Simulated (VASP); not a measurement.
## ZnS (Sphalerite): structure and properties in VASP

How well does optB86b-vdW reproduce what experiment finds for ZnS (Sphalerite)? The cell is relaxed first, and properties follow on it. The steps: relaxing cell and atoms (optB86b-vdW), single point with fields (optB86b-vdW), bands along the symmetry lines (optB86b-vdW), total and projected DOS (optB86b-vdW), independent-particle dielectric function (optB86b-vdW), band structure (HSE06) and band structure (TB-mBJ). The start is a cell from a database of measured crystal structures.

Method: optB86b-vdW; plane waves and PAW (Zn, S), in the first sound run; inputs show where later runs differ, in VASP 6.6.1.

The experiments to compare with:

“On the Surface Hardening of Zinc Sulfide Windows by Gallium Sulfide” (2024, pmc:11595366) reports for ZnS, sphalerite (zinc blende), by powder X-ray diffraction (untreated commercial multispectral-grade CVD/HIP polycrystalline window): lattice constant a (cubic a, untreated; bracketed figure appears to be the next digit …) 5.411 Å [commercial polycrystalline ceramic window; bracketed digit ambiguous (next digit or …].

“Electronic, vibrational, and thermodynamic properties of ZnS (zincblende and rocksalt structure)” (2009, arxiv:0911.5022) quotes from earlier work for ZnS, zincblende (literature value, sample not described, 19 K): band gap (direct gap E0 at Gamma) 3.85 eV [literature value at 19 K; includes electron-phonon renormalization, which the paper puts …].

## 1. Set-up

Before any relaxation, the start is as follows. Symmetry: F-43m, No. 216, cubic system. Conventional cell: a = 5.409 Å, b = 5.409 Å, c = 5.409 Å, α = 90.00°, β = 90.00°, γ = 90.00°. Zn has 4 S at 2.34 Å nearest. Nearest to S lie 4 Zn at 2.34 Å. Farther neighbours and most contacts between anions are not listed.

Structure file:

```xyz
2
Lattice="0.0000 2.7046 2.7046 2.7046 0.0000 2.7046 2.7046 2.7046 0.0000" Properties=species:S:1:pos:R:3 pbc="T T T"
Zn    0.0000    0.0000    0.0000
S     1.3523    1.3523    1.3523
```

## 2. Relaxing cell and atoms (optB86b-vdW)

Properties are meant for the cell that this level of theory prefers, so cell and atoms are relaxed first (ISIF = 3) until forces and stress are small; EDIFFG sets the threshold. optB86b-vdW pairs nonlocal correlation with a less repulsive exchange of B86b form. LUSE_VDW switches on a nonlocal correlation term for dispersion.

INCAR

```
SYSTEM = ZnS
PREC = Accurate
ENCUT = 400
EDIFF = 1E-06
NELM = 100
ISMEAR = 0
SIGMA = 0.05
LREAL = .FALSE.
ALGO = Normal
GGA = MK
AGGAC = 0
LUSE_VDW = .TRUE.
PARAM1 = 0.1234
PARAM2 = 1
LASPH = .TRUE.
NBANDS = 15
LORBIT = 11
LWAVE = .FALSE.
LCHARG = .FALSE.
KPAR = 2
IBRION = 2
NSW = 60
ISIF = 3
EDIFFG = -0.01
```

POSCAR

```
ZnS
1.0
    0.0000000000      2.7046500000      2.7046500000
    2.7046500000      0.0000000000      2.7046500000
    2.7046500000      2.7046500000      0.0000000000
Zn S
1 1
Direct
    0.0000000000      0.0000000000      0.0000000000
    0.2500000000      0.2500000000      0.2500000000
```

KPOINTS

```
Automatic mesh
0
Gamma
7 7 7
0 0 0
```

Potentials, in the order of the species: Zn and S (PBE family, release 64).

Started as:

```sh
$ mpirun -np 2 vasp_std
```

What it wrote:

```text
[banner, memory and clock lines left out]
running    2 mpi-ranks, on    1 nodes
 distrk:  each k-point on    1 cores,    2 groups
 distr:  one band on    1 cores,    1 groups

 POSCAR found type information on POSCAR ZnS
 POSCAR found :  2 types and       2 ions
|                                                                             |
|               ----> ADVICE to this user running VASP <----                  |
|                                                                             |
|     You have switched on vdW-DFT.                                           |
|     This routine was written and supplied by Jiri Klimes. We recommend      |
|     that you carefully read and cite the following publications:            |
|       J. Klimes, D.R. Bowler, A. Michelides                                 |
|          J. Phys.: Cond Matt. 22 022201 (2010)                              |
|       J. Klimes, D.R. Bowler, A. Michelides                                 |
|          Phys. Rev. B. 83, 195131 (2011)                                    |
|     and references therein.                                                 |
|                                                                             |

|                                                                             |
|               ----> ADVICE to this user running VASP <----                  |
|                                                                             |
|     You enforced a specific xc type in the INCAR file but a different       |
|     [... a line on the potential file left out ...]
|     I HOPE YOU KNOW WHAT YOU ARE DOING!                                     |
|                                                                             |

 LDA part: xc-table for (Slater+PW92), standard interpolation
 POSCAR, INCAR and KPOINTS ok, starting setup
 FFT: planning ... GRIDC
 FFT: planning ... GRID_SOFT
 FFT: planning ... GRID
 WAVECAR not read
 entering main loop
       N       E                     dE             d eps       ncg     rms          rms(c)
DAV:   1     0.843140542997E+02    0.84314E+02   -0.78033E+03   600   0.120E+03
DAV:   2     0.220553778291E+01   -0.82109E+02   -0.76907E+02   691   0.240E+02
DAV:   3    -0.273736607450E+01   -0.49429E+01   -0.49253E+01   726   0.608E+01
DAV:   4    -0.278807580418E+01   -0.50710E-01   -0.50702E-01   726   0.653E+00
DAV:   5    -0.278874256669E+01   -0.66676E-03   -0.66675E-03   775   0.701E-01    0.675E+00
DAV:   6    -0.240173650182E+01    0.38701E+00   -0.77017E-01   883   0.310E+01    0.523E+00
DAV:   7    -0.238561810451E+01    0.16118E-01   -0.24109E-01   712   0.465E+00    0.273E+00
DAV:   8    -0.238493424816E+01    0.68386E-03   -0.46626E-03   688   0.836E-01    0.708E-01
DAV:   9    -0.238504648478E+01   -0.11224E-03   -0.10120E-03   712   0.273E-01    0.882E-02
DAV:  10    -0.238514996770E+01   -0.10348E-03   -0.14178E-04   635   0.110E-01    0.400E-02
DAV:  11    -0.238514623738E+01    0.37303E-05   -0.19521E-05   761   0.552E-02    0.757E-03
DAV:  12    -0.238514664174E+01   -0.40436E-06   -0.20974E-06   646   0.167E-02
   1 F= -.23851466E+01 E0= -.23851466E+01  d E =-.238515E+01
 curvature:   0.00 expect dE= 0.000E+00 dE for cont linesearch  0.000E+00
 trial: gam= 0.00000 g(F)=  0.299E-47 g(S)=  0.600E-03 ort = 0.000E+00 (trialstep = 0.100E+01)
 search vector abs. value=  0.600E-03
 bond charge predicted
       N       E                     dE             d eps       ncg     rms          rms(c)
DAV:   1    -0.239374048100E+01   -0.85942E-02   -0.94034E-02   733   0.657E+00    0.668E-01
DAV:   2    -0.238641226337E+01    0.73282E-02   -0.22523E-02   747   0.454E+00    0.254E-01
DAV:   3    -0.238557482747E+01    0.83744E-03   -0.88324E-04   721   0.320E-01    0.114E-01
DAV:   4    -0.238537435057E+01    0.20048E-03   -0.12230E-04   789   0.185E-01    0.628E-02
DAV:   5    -0.238534057025E+01    0.33780E-04   -0.31465E-05   885   0.948E-02    0.136E-02
DAV:   6    -0.238533949307E+01    0.10772E-05   -0.79031E-06   656   0.273E-02    0.607E-03
DAV:   7    -0.238533934055E+01    0.15252E-06   -0.31937E-07   328   0.647E-03
   2 F= -.23853393E+01 E0= -.23853393E+01  d E =-.192699E-03
 trial-energy change:   -0.000193  1 .order   -0.000181   -0.000600    0.000239
 step:   0.7320(harm=  0.7149)  dis= 0.00000  next Energy=    -2.385371 (dE=-0.225E-03)
 bond charge predicted
       N       E                     dE             d eps       ncg     rms          rms(c)
DAV:   1    -0.238596797721E+01   -0.62848E-03   -0.67471E-03   733   0.178E+00    0.178E-01
DAV:   2    -0.238544606851E+01    0.52191E-03   -0.15698E-03   740   0.115E+00    0.682E-02
DAV:   3    -0.238538486245E+01    0.61206E-04   -0.62086E-05   719   0.733E-02    0.307E-02
DAV:   4    -0.238536973539E+01    0.15127E-04   -0.74374E-06   775   0.461E-02    0.163E-02
DAV:   5    -0.238536659500E+01    0.31404E-05   -0.16691E-06   423   0.256E-02    0.282E-03
DAV:   6    -0.238536655701E+01    0.37988E-07   -0.11670E-06   438   0.103E-02
   3 F= -.23853666E+01 E0= -.23853666E+01  d E =-.219915E-03
 curvature:  -0.36 expect dE=-0.640E-06 dE for cont linesearch -0.640E-06
 trial: gam= 0.00000 g(F)=  0.594E-47 g(S)=  0.180E-05 ort =-0.328E-04 (trialstep = 0.946E+00)
 search vector abs. value=  0.180E-05
 reached required accuracy - stopping structural energy minimisation
```

Wall time 45 s (2 MPI ranks of AMD EPYC 9R45, shared host); peak memory 0.59 GiB.

The logs omit lines about the potential files and the build; timing stands in the text.

From OUTCAR (step 2):

```text
ion  position               nearest neighbor table
   1  0.000  0.000  0.000-   2 2.34   2 2.34   2 2.34   2 2.34
   2  0.250  0.250  0.250-   1 2.34   1 2.34   1 2.34   1 2.34

  LATTYP: Found a face centered cubic cell.
 ALAT       =     5.4093000000

 Subroutine GETGRP returns: Found 24 space group operations
 (whereof 24 operations were pure point group operations)

The static configuration has the point symmetry T_d .

 Found     20 irreducible k-points:

   k-points           NKPTS =     20   k-points in BZ     NKDIM =     20   number of bands    NBANDS=     15

   dimension x,y,z NGX =    28 NGY =   28 NGZ =   28
   dimension x,y,z NGXF=    56 NGYF=   56 NGZF=   56

   ENCUT  =  400.0 eV  29.40 Ry    5.42 a.u.   6.24  6.24  6.24*2*pi/ulx,y,z

   NELECT =      18.0000    total number of electrons

 k-points in reciprocal lattice and weights: Automatic mesh
   0.00000000  0.00000000  0.00000000       0.003
   0.14285714  0.00000000  0.00000000       0.023
   0.28571429  0.00000000  0.00000000       0.023
   0.42857143  0.00000000  0.00000000       0.023
   0.14285714  0.14285714  0.00000000       0.017
   0.28571429  0.14285714  0.00000000       0.070
   0.42857143  0.14285714  0.00000000       0.070
  -0.42857143  0.14285714  0.00000000       0.070
  -0.28571429  0.14285714  0.00000000       0.070
[...]
-0.42857143  0.42857143  0.14285714       0.070
  -0.28571429  0.42857143  0.14285714       0.070

 average (electrostatic) potential at core
       1 -36.1817       2 -88.6093

 E-fermi :   2.2738

 k-point     1 :       0.0000    0.0000    0.0000
  band No.  band energies     occupation
    ...
      5      -3.8728      2.00000
      6      -3.8728      2.00000
      7       2.0403      2.00000
      8       2.0403      2.00000
      9       2.0403      2.00000
     10       4.0951      0.00000
     11       8.4081      0.00000
     12       8.4081      0.00000
     13       8.4081      0.00000
     14      13.8138      0.00000
    ...

 k-point     2 :       0.1429    0.0000    0.0000
  band No.  band energies     occupation
    ...
      5      -3.8746      2.00000
      6      -3.8746      2.00000
      7       0.6675      2.00000
      8       1.8516      2.00000
      9       1.8516      2.00000
     10       5.0606      0.00000
     11       8.3299      0.00000
     12       8.7251      0.00000
     13       8.7251      0.00000
     14      13.1096      0.00000
    ...

 k-point     3 :       0.2857    0.0000    0.0000
  band No.  band energies     occupation
    ...
      5      -3.8676      2.00000
      6      -3.8676      2.00000
      7      -1.2914      2.00000
      8       1.4762      2.00000
      9       1.4762      2.00000
     10       5.4682      0.00000
     11       9.0627      0.00000
     12       9.0627      0.00000
     13       9.3154      0.00000
     14      13.1947      0.00000
    ...

Total vdW correction in eV:      3.4172686

  Total        0.0049830      0.0049830      0.0049830     -0.0000000      0.0000000      0.0000000
  in kB        0.2027365      0.2027365      0.2027365     -0.0000000      0.0000000      0.0000000
  external PRESSURE =       0.2027365 kB  Pullay stress =       0.0000000 kB

  energy-cutoff  :      400.00
  volume of cell :       39.38
      direct lattice vectors                 reciprocal lattice vectors
     0.000000000  2.700299889  2.700299889    -0.185164619  0.185164619  0.185164619
     2.700299889  0.000000000  2.700299889     0.185164619 -0.185164619  0.185164619
     2.700299889  2.700299889  0.000000000     0.185164619  0.185164619 -0.185164619

 POSITION                                       TOTAL-FORCE (eV/Angst)
 -----------------------------------------------------------------------------------
      0.00000      0.00000      0.00000         0.000000      0.000000      0.000000
      1.35015      1.35015      1.35015        -0.000000     -0.000000     -0.000000
 -----------------------------------------------------------------------------------
    total drift:                                0.000000      0.000000      0.000000

  FREE ENERGIE OF THE ION-ELECTRON SYSTEM (eV)
  ---------------------------------------------------
  free  energy   TOTEN  =        -2.3853665570 eV

  energy  without entropy=       -2.3853665570  energy(sigma->0) =       -2.38536656

Total vdW correction in eV:      3.4172187

 reached required accuracy - stopping structural energy minimisation

 total charge
# of ion       s       p       d       tot
------------------------------------------
    1        0.525   0.480   9.801  10.806
    2        1.318   2.429   0.000   3.747
--------------------------------------------------
tot          1.843   2.909   9.801  14.554

[... 3 further parts left out ...]
```

CONTCAR:

```
ZnS
   1.00000000000000
     0.0000000000000000    2.7002998892245880    2.7002998892245880
     2.7002998892245880    0.0000000000000000    2.7002998892245880
     2.7002998892245880    2.7002998892245880    0.0000000000000000
  Zn              S
     1     1
Direct
     0.0000000000000000    0.0000000000000000    0.0000000000000000
     0.2500000000000000    0.2500000000000000    0.2500000000000000
```

The gap is read on the k-mesh alone, so it is an upper bound where the band edges lie off the mesh, and a coarse mesh can show a gap where there is none. The PAW data sets were made with PBE, which is usual practice but a small mismatch for other functionals. The run keeps the 24 symmetry operations of its start, so it cannot find a distortion of lower symmetry.

The steps of the relaxation:

```
step  energy less that of the first step (eV)  largest force (eV/Å)  pressure (GPa)  volume (Å³)
   1                                   0.0000                0.0000           -0.37        39.57
   2                                  -0.0002                0.0000            0.15        39.31
   3                                  -0.0002                0.0000            0.02        39.38
```

```
conventional cell, symmetrised  before  after  change
                         a (Å)   5.409  5.401  -0.2 %
                         b (Å)   5.409  5.401  -0.2 %
                         c (Å)   5.409  5.401  -0.2 %
              volume (Å³/atom)   19.78  19.69  -0.5 %
```

The relaxed structure:

```xyz
2
Lattice="0.0000 2.7003 2.7003 2.7003 0.0000 2.7003 2.7003 2.7003 0.0000" Properties=species:S:1:pos:R:3 pbc="T T T"
Zn    0.0000    0.0000    0.0000
S     1.3501    1.3501    1.3501
```

This step gave:

| Item | Value |
| --- | --- |
| electrons | 18 |
| bands | 15 |
| irreducible k-points | 20 |
| symmetry operations | 24 |
| free energy (TOTEN) | -2.385 eV |
| Fermi energy | 2.274 eV |
| pressure | 0.02027 GPa |
| metallic, judged on the points sampled | no |
| valence top at k | 0, 0, 0 |
| conduction bottom at k | 0, 0, 0 |
| least direct gap at k | 0, 0, 0 |
| SCF cycles over all ionic steps | 25 |
| gap on the k-mesh | 2.055 eV |
| least direct gap on the k-mesh | 2.055 eV |

It ends with forces that vanish by symmetry and a pressure of 0.02 GPa. The volume lies -0.5 % from that of the database's start, part of which can be the thermal and zero-point expansion of its experiment.

(Part 1 of 4 ends here.)

[Lines on the potential files, build, host, timing and source positions are cut from VASP's logs without a mark.]

[Logs are printed without paths, hosts, clocks, repeated set-up lines and the standing remarks that a program may print on its own settings, such as how far it seeks lower states.]

[Hosts, paths, dates, database ids (printed as entryN), source tags and the programs' standing remarks are cut or masked in the printed files.]

[A measured line is paired with the nearest computed mode of its activity, which favours agreement.]

[In band tables of VASP the shares of atoms and orbitals are scaled to a sum of 1 inside the atoms' spheres.]
